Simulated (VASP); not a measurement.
LaSiIr:

```
La Si Ir
1.0
     6.36300    0.00000    0.00000
     0.00000    6.36300    0.00000
     0.00000    0.00000    6.36300
La Si Ir
4 4 4
Direct
  0.13250 0.13250 0.13250
  0.36750 0.86750 0.63250
  0.63250 0.36750 0.86750
  0.86750 0.63250 0.36750
  0.83900 0.83900 0.83900
  0.66100 0.16100 0.33900
  0.33900 0.66100 0.16100
  0.16100 0.33900 0.66100
  0.42300 0.42300 0.42300
  0.07700 0.57700 0.92300
  0.92300 0.07700 0.57700
  0.57700 0.92300 0.07700
```

```yaml
Program: VASP 6.6.1
Task: relaxation of cell and atoms
Functional: LDA
Potentials_or_basis: VASP PAW LDA potentials, release 64 (La, Si, Ir)
Cutoff: 600 eV
k_mesh: 6 × 6 × 6
Occupations: methfessel-paxton, width 0.1 eV
Spin: no spin polarisation
```

At the start: pressure -2.3 GPa; volume 21.47 Å³/atom.

Q: How do energy, volume and symmetry change on relaxing?

A: Over 20 steps the energy falls by 7.0 meV/atom and the volume is 21.08 Å³/atom (-1.8 %); space group P2_13 (No. 198, to 0.05 Å).

Step by step:
```csv
step,energy change (eV),largest force (eV/Å),pressure (GPa),volume (Å³)
1,0.0000,0.2386,-2.29,257.62
2,0.0284,0.3006,3.83,246.35
3,-0.0400,0.2649,0.22,252.66
4,-0.0556,0.2094,0.18,252.65
5,-0.0803,0.0514,0.07,252.63
6,-0.0811,0.0557,0.05,252.62
7,-0.0811,0.0550,0.05,252.62
8,-0.0819,0.0420,-0.12,253.00
9,-0.0821,0.0250,-0.35,253.51
10,-0.0822,0.0297,-0.29,253.36
11,-0.0824,0.0261,-0.27,253.32
12,-0.0831,0.0226,-0.17,253.18
13,-0.0834,0.0199,0.02,252.90
14,-0.0835,0.0192,-0.01,252.95
15,-0.0835,0.0219,-0.02,252.96
16,-0.0835,0.0185,-0.01,252.94
17,-0.0835,0.0184,0.02,252.89
18,-0.0836,0.0126,0.07,252.79
19,-0.0837,0.0128,0.06,252.84
20,-0.0837,0.0097,-0.02,252.97
```

Final structure:
```xyz
12
Lattice="6.3245 0.0000 0.0000 0.0000 6.3245 0.0000 0.0000 0.0000 6.3245" Properties=species:S:1:pos:R:3 pbc="T T T"
La    0.8654    0.8654    0.8654
La    2.2969    5.4591    4.0276
La    4.0276    2.2969    5.4591
La    5.4591    4.0276    2.2969
Si    5.3184    5.3184    5.3184
Si    4.1683    1.0061    2.1562
Si    2.1562    4.1683    1.0061
Si    1.0061    2.1562    4.1683
Ir    2.7089    2.7089    2.7089
Ir    0.4534    3.6156    5.8711
Ir    5.8711    0.4534    3.6156
Ir    3.6156    5.8711    0.4534
```

The LDA cell relaxation behind this (12 atoms in its input) took 14 min of wall time on 4 MPI ranks of AMD EPYC 9R45 (Zen 5). The command was `mpirun -np 4 vasp_std > vasp.out`. The host was shared with other jobs, which can slow a run.
